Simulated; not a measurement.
# A trial form of GaPt3

Theory: DFT PBE, scalar-relativistic, plane waves, PAW. Cutoff 420 eV, Gaussian smearing, Γ-centred meshes. Cell and atoms relax first on a coarse mesh and then on a finer one. In between, the cell is made exact in the group found at 0.06 Å. In metals the finer mesh still leaves noise of several meV/atom or more. The steps can't lower the symmetry of their start. No spin polarisation.

The cell of GaPt3 is invented: random cell by space group and Wyckoff sites (Im-3m, No. 229). The dimensions are guesses.

```xyz
4
Lattice="-2.5677 2.5677 2.5677 2.5677 -2.5677 2.5677 2.5677 2.5677 -2.5677" Properties=species:S:1:pos:R:3 pbc="T T T"
Ga    0.0000    0.0000    0.0000
Pt    2.5677    0.0000    0.0000
Pt    0.0000    2.5677    0.0000
Pt    0.0000    0.0000    2.5677
```

Energies over the elements count from the elements' standard structures at the same level, with no fitted energy shifts.

Problem. Where does the relaxation end?

Solution. The symmetry stays Im-3m (No. 229). The volume per atom grows by 5.8 %, from 16.9 to 17.9 Å³. The shortest distance goes from 2.57 Å (Ga–Pt and Pt–Pt) to 2.62 Å (Ga–Pt and Pt–Pt). Conventional cell: a = 5.234 Å. Ga has 6 Pt at 2.62 Å; around Pt lie 2 Ga at 2.62 Å and 4 Pt at 2.62 Å.

```cif
data_structure
_symmetry_space_group_name_H-M 'Im-3m'
_symmetry_Int_Tables_number 229
_cell_length_a 5.2336
_cell_length_b 5.2336
_cell_length_c 5.2336
_cell_angle_alpha 90.000
_cell_angle_beta 90.000
_cell_angle_gamma 90.000
_cell_volume 143.35
loop_
_atom_site_label
_atom_site_type_symbol
_atom_site_symmetry_multiplicity
_atom_site_Wyckoff_symbol
_atom_site_fract_x
_atom_site_fract_y
_atom_site_fract_z
_atom_site_occupancy
Ga1 Ga 2 a 0.00000 0.00000 0.00000 1
Pt1 Pt 6 b 0.50000 0.00000 0.00000 1
```

Problem. Give its energy and gap.

Solution. The energy over the elements is +0.08 eV/atom and the gap on the 12×12×12 mesh of the 4-atom cell is 0 eV (a metal).

It can't be a ground state, since the elements alone are lower.

The last run used Gaussian smearing of 0.10 eV. Spin–orbit coupling, which can matter for Pt, is left out. A structure relaxed within its symmetry needn't be a true minimum. Another cell of GaPt3 relaxed alike, in Pm-3m (a Materials Project cell), lies 0.51 eV/atom lower, so this cell isn't the stable form at this level.

Wall time of the runs, where recorded: PBE single point (4 atoms), 5.1 s; PBE cell relaxation (3 runs, 4 to 8 atoms), 28 s to 13 min each. They ran on one thread of Intel Xeon at 2.5 GHz (Skylake/Cascade Lake). Launch command: `dft run input.yaml --threads 1 --pin off --max-ram 2560MiB --backend cpu --events-out ev --progress --plain --runs-dir out`. This isn't a like-for-like benchmark. The hosts were shared with other jobs. The program was a development build.
